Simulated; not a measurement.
# YSb (Fm-3m): notebook

One crystal, YSb, is run at these levels: PBE, BLYP+D4; tasks: single point, relaxation of cell and atoms.

All numbers are computed with an electronic-structure code; they aren't measurements. Logs are shortened: lines on timing, memory, paths and dates and some standing lists are left out, and cuts for length are marked.

## 1. The crystal as given

Symmetry: Fm-3m, No. 225, cubic system. Conventional cell: a = 6.190 Å, b = 6.190 Å, c = 6.190 Å, α = 90.00°, β = 90.00°, γ = 90.00°. Sb (site symmetry m-3m) is surrounded by 6 Y at 3.10 Å. Y (site symmetry m-3m) is surrounded by 6 Sb at 3.10 Å.

## 2. Single point, PBE

Input file input.yaml:

```yaml
crystal:
  lattice:
    - [0.0, 3.095, 3.095]
    - [3.095, 0.0, 3.095]
    - [3.095, 3.095, 0.0]
  atoms:
    - { symbol: Sb, position: [0.0, 0.0, 0.0] }
    - { symbol: "Y", position: [0.5, 0.5, 0.5] }
kpoints:
  mp_grid: { grid: [8, 8, 8] }
scf:
  occupations: { method: gaussian, width: 0.019 }
hamiltonian:
  xc: pbe
  pseudopotentials: { kind: all_electron, lapw: { basis_error: 0.001 } }
output:
  forces: true
  stress: true
  eigenvalues: true
```

Potentials or basis: all-electron LAPW, scalar-relativistic.

Command:

```
$ dft run input.yaml --threads 1 --pin off --max-ram 3072MiB --backend cpu --events-out ev --progress --plain --runs-dir out
```

The program printed:

```text
Warning: RAYON_NUM_THREADS=1 ignored (pool sized by the plan → 1); use --threads N
LAPW: plane waves up to 6.925 Å⁻¹, error target 1.0e-3 eV per atom; small_component_spin mean_spin; Y in spheres of 1.510 Å, 27 of its electrons in bands, Dirac shells []; Sb in spheres of 1.585 Å, 23 of its electrons in bands, Dirac shells [] (how accurate: hamiltonian.pseudopotentials.lapw.basis_error, Limitations)
Engine: dft, x86_64-unknown-linux-gnu
Pseudopotentials: kind: all_electron
Pseudopotential: Sb, LAPW, valence charge 23, lapw/all_electron/scalar/gaussian/Sb, Koelling and Harmon's equation, gaussian nucleus
Pseudopotential: Y, LAPW, valence charge 27, lapw/all_electron/scalar/gaussian/Y, Koelling and Harmon's equation, gaussian nucleus
Functional definition: PBE
  parameter kappa = 0.804
  parameter beta = 0.06672455060314922
  exchange = pbe_x(kappa = kappa, mu = beta*pi^2/3)
  correlation = pbe_c(beta = beta)
Crystal: 2 atoms, lattice volume = 59.294 Å³
Basis set: ecut = 182.701507740163 eV, 331 PW (Γ), exchange–correlation at level 2
Bands: 30, of which v1, the nominal top of the filled ones, is band 25 counted from 1 (24 counted from 0)
Symmetry: 48 space group operations
Space group: Fm-3m (ITA 225), of the structure as read, at distance tolerance 3.9e-5 Å
k-points: 29 of 512
Non-local potential: Sb, projectors of the file, none
Non-local potential: Y, projectors of the file, none
Initial density: superposition of atomic densities (chi_scale 0.1, normalization cell, long waves kept (reshape's long-wave potential 0.00 eV rms))
Initial wavefunctions: plane waves of lowest kinetic energy (no species holds an atomic orbital)
Functional: x = pbe(κ = 0.804, μ = 0.2195149727645171), c = pbe(β = 0.06672455060314922)
iter 1 solved again at ethr=1.10e-3 eV; its pass at ethr=1.00e-1 eV (dr2=5.49e-1 eV) is discarded
SCF iter   1: F=—  HF=-268489.985463 eV  |F-HF|=—  |Δ(HF+E_count)|=         —  Δρ=2.06e-2  dr2=5.49e-1  ethr=1.10e-3  ⟨swp⟩=2.3  Hψ=5191  notcnv=0
preconditioner: auto → Kerker (q_TF=auto, 2.652 Å⁻¹)  [metal: Δε(μ)=0.009 eV  Ē_g=7.127 eV  σ=0.019 eV  W_gap=0.25  n_scr=14 (ndim 8)  ℏωp=13.6 eV  f_vac=0.000  D(μ)=1.80/eV (n_scr^D=14)]
SCF iter   2: F=—  HF=-268489.894382 eV  |F-HF|=—  |Δ(HF+E_count)|=   9.11e-2  Δρ=1.40e-2  dr2=2.64e-1  ethr=1.10e-3  ⟨swp⟩=2.0  Hψ=2784  notcnv=0
SCF iter   3: F=—  HF=-268489.868731 eV  |F-HF|=—  |Δ(HF+E_count)|=   2.57e-2  Δρ=6.36e-3  dr2=6.11e-2  ethr=5.29e-4  ⟨swp⟩=2.0  Hψ=2697  notcnv=0
iter 4 solved again at ethr=9.76e-6 eV; its pass at ethr=1.22e-4 eV (dr2=4.88e-3 eV) is discarded
SCF iter   4: F=—  HF=-268489.873368 eV  |F-HF|=—  |Δ(HF+E_count)|=         —  Δρ=1.80e-3  dr2=4.88e-3  ethr=9.76e-6  ⟨swp⟩=2.0  Hψ=4549  notcnv=0
the basis was enlarged: its passes take 238.5 KiB over the memory plan, 1 of 1 planned eigensolver slots
SCF iter   5: F=—  HF=-268489.869738 eV  |F-HF|=—  |Δ(HF+E_count)|=   3.63e-3  Δρ=7.70e-4  dr2=2.62e-4  ethr=9.76e-6  ⟨swp⟩=2.0  Hψ=2645  notcnv=0
SCF iter   6: F=—  HF=-268489.869787 eV  |F-HF|=—  |Δ(HF+E_count)|=   4.87e-5  Δρ=3.47e-4  dr2=1.30e-4  ethr=5.25e-7  ⟨swp⟩=2.0  Hψ=2639  notcnv=0
SCF iter   7: F=—  HF=-268489.869755 eV  |F-HF|=—  |Δ(HF+E_count)|=   3.20e-5  Δρ=1.61e-4  dr2=2.47e-5  ethr=2.60e-7  ⟨swp⟩=2.0  Hψ=2638  notcnv=0
SCF iter   8: F=—  HF=-268489.869756 eV  |F-HF|=—  |Δ(HF+E_count)|=   1.58e-6  Δρ=2.40e-5  dr2=3.12e-7  ethr=4.95e-8  ⟨swp⟩=2.7  Hψ=2663  notcnv=0
SCF iter   9: F=-268489.869757 eV  HF=-268489.869757 eV  |F-HF|=1.84e-8  |Δ(HF+E_count)|=   2.35e-7  Δρ=7.40e-6  dr2=3.08e-8  ethr=6.24e-10  ⟨swp⟩=3.0  Hψ=2725  notcnv=0
SCF 1 converged in 9 iterations: F = -268489.869757 eV  dr2 = 3.08e-8
SCF converged after 9 iterations
Free energy (F): -268489.869757 eV
Harris-Foulkes:  -268489.869757 eV  (|F-HF|=1.84e-8)
Internal energy: -268489.869505 eV  (E = F + TS)
E sigma→0 (E₀):  -268489.869631 eV
Entropy (-TS):   -0.000251 eV (-0.126 meV/atom)
Fermi energy:    12.153512 eV
--- Per-component energies (eV) ---
  E_band       = -3934.756852
  E_kinetic    = 280873.356365
  E_xc         = -7630.155258
  E_electrostatic = -541733.070613  (all electrons and nuclei)
  E_smearing   = -0.000251  (= −TS)
  E_closure    = 0.000000  (closes the sum)
  E_atoms      = -268478.796381  (free atoms, spherical and without spin; not in F)
  Σ components = -268489.869757   (vs F -268489.869757, Δ=0.00e0)
  Basis errors (estimates in eV, not in F): energy 3.1e-4 per atom: plane waves 2.7e-4 (1.5e-4 summed), levels above the bands 0.0e0, relativity 2.7e-8, radial functions 3.6e-5, core shells 2.3e-7; eigenvalues (radial functions only) 1.5e-6; not estimated: angular momenta, meshes, grids; target (lapw.basis_error) 1.0e-3; muffin-tin radii Y 1.510 Å, Sb 1.585 Å
--- Forces (eV/Å), atoms counted from 1 ---
  atom   1  Sb    -0.00000000     0.00000000     0.00000000
  atom   2  Y      0.00000000    -0.00000000    -0.00000000
  max |Σ_I F_I| component: 1.45e-30 eV/Å
--- Stress (GPa, compression-positive) ---
        0.454429      -0.000000      -0.000000
       -0.000000       0.454429       0.000000
       -0.000000       0.000000       0.454429
  P = ⅓ Tr σ = 0.4544 GPa (4.544 kbar)
--- Band table (eV; the first three rows and the last of 29) ---
  k-point 0: bands = ["-269.2073", "-269.2073", "-269.2073", "-133.8197", "-133.8197", "-133.8197", "-133.8086", "-133.8086", "-130.9882", "-83.9566", "-83.9566", "-83.9566", "-30.7058", "-15.8054", "-15.8054", "-15.7732", "-15.7732", "-15.7732", "-10.6689", "-10.6689", "-10.6689", "2.3376", "12.9085", "12.9085", "12.9085", "13.2820", "13.2820", "13.2820", "13.8676", "13.8676"]
  k-point 1: bands = ["-269.2073", "-269.2073", "-269.2073", "-133.8197", "-133.8197", "-133.8197", "-133.8086", "-133.8086", "-130.9882", "-83.9566", "-83.9566", "-83.9566", "-30.7050", "-15.8064", "-15.8064", "-15.7731", "-15.7727", "-15.7727", "-10.6836", "-10.6676", "-10.6676", "2.4986", "11.5373", "12.0288", "12.0288", "13.5324", "13.5324", "13.7547", "14.9221", "14.9221"]
  k-point 2: bands = ["-269.2073", "-269.2073", "-269.2073", "-133.8197", "-133.8197", "-133.8197", "-133.8086", "-133.8086", "-130.9882", "-83.9566", "-83.9566", "-83.9566", "-30.7033", "-15.8089", "-15.8089", "-15.7729", "-15.7717", "-15.7717", "-10.7187", "-10.6646", "-10.6646", "2.9377", "9.8674", "11.1446", "11.1446", "14.0126", "14.0232", "14.0232", "16.5040", "16.5040"]
  k-point 28: bands = ["-269.2073", "-269.2073", "-269.2073", "-133.8197", "-133.8197", "-133.8197", "-133.8086", "-133.8086", "-130.9882", "-83.9566", "-83.9566", "-83.9566", "-30.6997", "-15.8088", "-15.8031", "-15.7714", "-15.7714", "-15.7676", "-10.7251", "-10.7251", "-10.6936", "3.6984", "9.7758", "9.7758", "9.9514", "14.5155", "14.5155", "14.9448", "15.7384", "16.1505"]
```

It took 6.5 s on 1 thread of Intel Xeon Platinum 8375C at 2.90GHz (Ice Lake), shared host; peak memory 0.35 GiB.

Results:

```
Free energy            : -268489.8698 eV
Pressure               : 0.5 GPa
Band gap on the k mesh : none (metal or under the smearing width)
```

Levels at points of the mesh, in eV from the Fermi level:
| k point | band 23 | band 24 | band 25 | band 26 | band 27 | band 28 |
| --- | --- | --- | --- | --- | --- | --- |
| (0.00, 0.00, 0.00) | 0.75 | 0.75 | 0.75 | 1.13 | 1.13 | 1.13 |
| (0.00, 0.00, -0.50) | -4.15 | -1.75 | -1.75 | 2.92 | 2.92 | 3.18 |
| (0.00, -0.50, -0.50) | -2.86 | -0.71 | -0.71 | -0.40 | 2.53 | 2.94 |

Spin-orbit coupling is left out, which matters for the levels of Sb.

## 3. Relaxation of cell and atoms, BLYP+D4

input.yaml, as its differences from that of step 2:

```diff
@@ -11,5 +11,6 @@
 scf:
-  occupations: { method: gaussian, width: 0.019 }
+  occupations: { method: fermi_dirac, width: 0.05 }
 hamiltonian:
-  xc: pbe
+  xc: blyp
+  dispersion: d4
   pseudopotentials: { kind: all_electron, lapw: { basis_error: 0.001 } }
@@ -18,2 +19,5 @@
   stress: true
-  eigenvalues: true
+relax:
+  f_tol: 0.005
+  max_steps: 60
+  cell: {}
```

Potentials or basis: all-electron LAPW, scalar-relativistic.

Command:

```
$ dft run input.yaml --threads 1 --pin off --max-ram 3072MiB --backend cpu --events-out ev --progress --plain --runs-dir out
```

The program printed:

```text
Warning: RAYON_NUM_THREADS=1 ignored (pool sized by the plan → 1); use --threads N
The last accepted step is kept in <dir> (removed where the run ends without a failure and the disk answers)
LAPW: plane waves up to 7.145 Å⁻¹, error target 1.0e-3 eV per atom; small_component_spin mean_spin; Y in spheres of 1.453 Å, 27 of its electrons in bands, Dirac shells []; Sb in spheres of 1.549 Å, 23 of its electrons in bands, Dirac shells [] (how accurate: hamiltonian.pseudopotentials.lapw.basis_error, Limitations)
Engine: dft, x86_64-unknown-linux-gnu
Pseudopotentials: kind: all_electron
Pseudopotential: Sb, LAPW, valence charge 23, lapw/all_electron/scalar/gaussian/Sb, Koelling and Harmon's equation, gaussian nucleus
Pseudopotential: Y, LAPW, valence charge 27, lapw/all_electron/scalar/gaussian/Y, Koelling and Harmon's equation, gaussian nucleus
Functional definition: BLYP
  parameter beta = 0.0042
  parameter a = 0.04918
  parameter b = 0.132
  parameter c = 0.2533
  parameter d = 0.349
  exchange = b88_x(beta = beta)
  correlation = lyp_c(a = a, b = b, c = c, d = d)
Crystal: 2 atoms, lattice volume = 59.294 Å³
Basis set: ecut = 194.51667789679655 eV, 339 PW (Γ), exchange–correlation at level 2
Bands: 30, of which v1, the nominal top of the filled ones, is band 25 counted from 1 (24 counted from 0)
Symmetry: 48 space group operations
Space group: Fm-3m (ITA 225), of the structure as read, at distance tolerance 3.9e-5 Å
k-points: 29 of 512
[... 48 lines left out ...]
basis re-selected at this cell: Δ(F+E_penalty+E_count) = -1.601e-7 eV, ΔP = +0.000 GPa vs the last step (what re-selecting the basis moved, after the strain that the cell walked since its last selection, with what the two solves' SCF thresholds leave and, on support functions, any second-order correction that the steps lacked; it is no measure of the basis error at this ecutwfc). This SCF's stress stands 6.37e-3 GPa from its target on what of the cell is left free (relax.cell.stress_tol is 5.00e-2 GPa) and its largest allowed force component is 9.76e-31 eV/Å (relax.f_tol is 5.00e-3 eV/Å): within both
SCF converged after 2 iterations
Free energy (F): -268520.654610 eV
Harris-Foulkes:  -268520.654610 eV  (|F-HF|=4.66e-9)
Internal energy: -268520.652221 eV  (E = F + TS)
E sigma→0 (E₀):  -268520.653415 eV
Entropy (-TS):   -0.002389 eV (-1.195 meV/atom)
Fermi energy:    12.760906 eV
--- Per-component energies (eV) ---
  E_band       = -3904.388810
  E_kinetic    = 280923.308891
  E_xc         = -7660.420960
  E_electrostatic = -541782.085834  (all electrons and nuclei)
  E_disp       = -1.454318  (pairwise vdW)
  E_smearing   = -0.002389  (= −TS)
  E_closure    = 0.000000  (closes the sum)
  E_atoms      = -268509.803104  (free atoms, spherical and without spin; not in F)
  Σ components = -268520.654610   (vs F -268520.654610, Δ=0.00e0)
  Basis errors (estimates in eV, not in F): energy 4.3e-4 per atom: plane waves 4.0e-4 (2.1e-4 summed), levels above the bands 6.3e-19, relativity 1.1e-7, radial functions 3.3e-5, core shells 7.9e-7; eigenvalues (radial functions only) 7.5e-7; not estimated: angular momenta, meshes, grids; target (lapw.basis_error) 1.0e-3; muffin-tin radii Y 1.448 Å, Sb 1.545 Å
--- Forces (eV/Å), atoms counted from 1 ---
  atom   1  Sb    -0.00000000     0.00000000    -0.00000000
  atom   2  Y     -0.00000000     0.00000000    -0.00000000
  max |Σ_I F_I| component: 2.26e-30 eV/Å
--- Stress (GPa, compression-positive) ---
       -0.006372      -0.000000      -0.000000
       -0.000000      -0.006372      -0.000000
       -0.000000      -0.000000      -0.006372
  P = ⅓ Tr σ = -0.0064 GPa (-0.064 kbar)
--- Relaxed structure (3 steps of the walk, 3 accepted, 1 SCFs on fresh bases) ---
  F+E_penalty+E_count = -268520.65460982 eV   max|allowed force component| = 9.758e-31 eV/Å   (the final SCF, on the basis selected at the relaxed cell)
  cell:  # Å, volume = 58.7686 Å³
    - [1.1464587074015077e-34, 3.0858280914155234, 3.0858280914155234]
    - [3.0858280914155234, -3.8215290246716945e-35, 3.0858280914155234]
    - [3.0858280914155234, 3.0858280914155234, -3.1846075205597437e-34]
  atoms:
    - { symbol: Sb, position: [5.444874640836701e-35, -6.481993620043702e-35, -7.519112599250496e-35] }
    - { symbol: Y, position: [0.5, 0.5, 0.5] }
```

It took 16 s on 1 thread of Intel Xeon Platinum 8375C at 2.90GHz (Ice Lake), shared host; peak memory 0.36 GiB.

Results:

```yaml
Free_energy: -268520.6546 eV
Relaxed_volume: 29.38 Å³/atom
Relaxed_cell: a = 4.364 Å, b = 4.364 Å, c = 4.364 Å, α = 60.00°, β = 60.00°, γ = 60.00°
Space_group_after_relaxing_to_0.05_Å: Fm-3m (No. 225)
Energy_gained_by_relaxing: 0.5 meV/atom
Ionic_steps: 4
Pressure_after_relaxing: 0.0 GPa
```

Step by step:
```csv
step,energy change (eV),largest force (eV/Å),volume (Å³)
1,0.0000,0.0000,59.29
2,-0.0004,0.0000,58.35
3,-0.0009,0.0000,58.77
4,-0.0009,0.0000,58.77
```

Final structure:
```
Sb Y
1.0
     0.00000    3.08583    3.08583
     3.08583    0.00000    3.08583
     3.08583    3.08583    0.00000
Sb Y
1 1
Direct
  0.00000 0.00000 0.00000
  0.50000 0.50000 0.50000
```

The run has no spin-orbit coupling, so splittings on Sb are missing.
